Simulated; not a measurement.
# Structures of B$_{2}$Ru: which is lowest?

Plane-wave DFT with scalar-relativistic PAW potentials, cutoff 500 eV, Γ-centred meshes chosen by cell and gap, Gaussian smearing with energies taken to zero width. Every cell was relaxed (cell and atoms) in a run of its own, within the symmetry of its start. Functional: r2SCAN.

Relaxed structures (starts from databases or built by putting these elements on another compound's sites):
A. Pmmn, 6 atoms in the computed cell, a = 2.870 Å, b = 4.640 Å, c = 4.038 Å; sites (symmetry × multiplicity) B m.. × 4, Ru mm2 × 2; start: database
B. I4/mmm, 3 atoms in the computed cell, a = 2.738 Å, c = 6.820 Å; sites (symmetry × multiplicity) B 4mm × 4, Ru 4/mmm × 2; start: built
C. Fddd, 6 atoms in the computed cell, a = 3.975 Å, b = 6.575 Å, c = 8.195 Å; sites (symmetry × multiplicity) B ..2 × 16, Ru 222 × 8; start: built
D. P6/mmm, 3 atoms in the computed cell, a = 3.013 Å, c = 3.261 Å; sites (symmetry × multiplicity) Ru 6/mmm × 1, B -6m2 × 2; start: built

**Question.** Rank them by energy. Could pressure change the order?

**Answer.**
```csv
structure,group,E − E(lowest) (meV/atom),V (Å³/atom),gap on mesh (eV)
A,Pmmn,0.0,8.96,0.00
C,Fddd,172,8.92,0.00
B,I4/mmm,437,8.52,0.00
D,P6/mmm,474,8.54,0.00
```

A is lowest, 172 meV/atom under C. B is denser by 0.44 Å³/atom, so pressure favours it: ΔE/ΔV, with ΔE in eV and 1 eV/Å³ = 160.2 GPa, gives about 159 GPa for equal enthalpy if both cells were rigid; at such pressures compression changes ΔV much, so this is a scale only. Other structures may lie lower than all of these, and vibrations aren't counted.

Time and hardware: 4 timed runs behind this (r2SCAN cell relaxation; inputs of 3 to 6 atoms) needed 58 s to 4.5 min of wall time each, on 1 to 2 threads of various AMD EPYC, Arm Neoverse and Intel Xeon processors. Launch command of the longest: `dft run input.yaml --threads 2 --pin off --max-ram 5120MiB --backend cpu --events-out ev --progress --plain --runs-dir out`. The hosts were shared, and the program was a development build.
